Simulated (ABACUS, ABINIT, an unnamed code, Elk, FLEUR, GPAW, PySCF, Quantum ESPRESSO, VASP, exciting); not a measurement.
PbS: programs and potentials compared

```
Pb S
1.0
     0.00000    2.96575    2.96575
     2.96575    0.00000    2.96575
     2.96575    2.96575    0.00000
Pb S
1 1
Direct
  0.00000 0.00000 0.00000
  0.50000 0.50000 0.50000
```

Alike in all runs: functional PBE; k mesh 8 × 8 × 8; occupations fermi-dirac, width 0.05 eV; no spin polarisation; no spin-orbit coupling. Pressure is positive in compression and, in plane waves, holds the error of the finite cutoff, which the unnamed code's Pulay term estimates and takes out.

| program and potentials | plane-wave cutoff (eV) | notes | band gap (eV) | pressure (GPa) |
| --- | --- | --- | --- | --- |
| ABINIT, JTH PAW PBE v2.0 | 599 | 10 valence electrons an atom on average | 0.36 | 2.28 |
| GPAW, GPAW PAW data sets (gpaw-data 1.2.1) | 600 | 10 valence electrons an atom on average | 0.31 | 1.99 |
| FLEUR, all-electron, FLAPW | - | - | 0.36 | - |
| exciting, all-electron LAPW+lo, shipped species files, valence relativity iora* | - | - | 0.36 | - |
| PySCF, DZVP-MOLOPT-SR/GTH-PBE (potentials made for PBE) | - | atomic basis; 5 valence electrons an atom on average | 0.36 | - |
| VASP, PBE PAW files Pb_d, S, 520 eV | 520 | 10 valence electrons an atom on average | 0.36 | 2.15 |
| Elk, all-electron APW+lo, large basis | - | - | 0.36 | - |
| unnamed code, all-electron LAPW, scalar-relativistic | - | - | 0.36 | 2.23 |
| Quantum ESPRESSO, SSSP 1.3 efficiency PBE | 748 | 10 valence electrons an atom on average | 0.37 | 2.16 |
| unnamed code, unnamed-code PAW (earlier soft set) | 420 | 10 valence electrons an atom on average; Pulay term of +0.02 GPa included | 0.37 | 2.23 |
| ABACUS, PseudoDojo NC SR 0.4.1 PBE standard, plane waves | 857 | 10 valence electrons an atom on average | 0.37 | 2.22 |

The band gap spans 0.31 (GPAW, GPAW PAW data sets (gpaw-data 1.2.1)) to 0.37 eV (Quantum ESPRESSO, SSSP 1.3 efficiency PBE), with all-electron results at 0.36. The pressure spans 1.99 (GPAW, GPAW PAW data sets (gpaw-data 1.2.1)) to 2.28 GPa (ABINIT, JTH PAW PBE v2.0), with all-electron results at 2.23. Spin-orbit coupling, left out here, moves the band edges of heavy atoms. Rows in atomic bases carry the error of their basis and grid, which can be large.

The functional is the same throughout but for its coding, so the spread measures potentials, basis and numerics; runs on potential files found faulty are left out.

The codes agree closely on the gap of PbS except for GPAW, which gives 0.31 eV against 0.36 eV from the all-electron runs and also has the lowest pressure. Its Pb or S data set is a probable source, though the table can't separate this from other numerical settings. The PySCF run, with the Pb 5d shell in the core, still gives 0.36 eV, which suggests that these electrons affect the gap mainly indirectly, unless basis error compensates.

The gap is small because Pb 6s states mix with S 3p and push the valence-band top up at L, towards a conduction edge of mainly Pb 6p character. Spin-orbit coupling would lower that edge and narrow the gap, so a scalar-relativistic value close to experiment reflects cancellation with the usual PBE gap underestimate, not an accurate description of the band edges. The positive pressures show that PBE favours a larger cell than the one used, in line with its usual underbinding.

Time and hardware (inputs of 2 atoms): PBE single point in the unnamed code (2 runs), 1.5 to 8.6 s each on one thread. The times give a sense of scale. The hosts were shared, and the unnamed code was a development build. Quantum ESPRESSO was version 7.5.
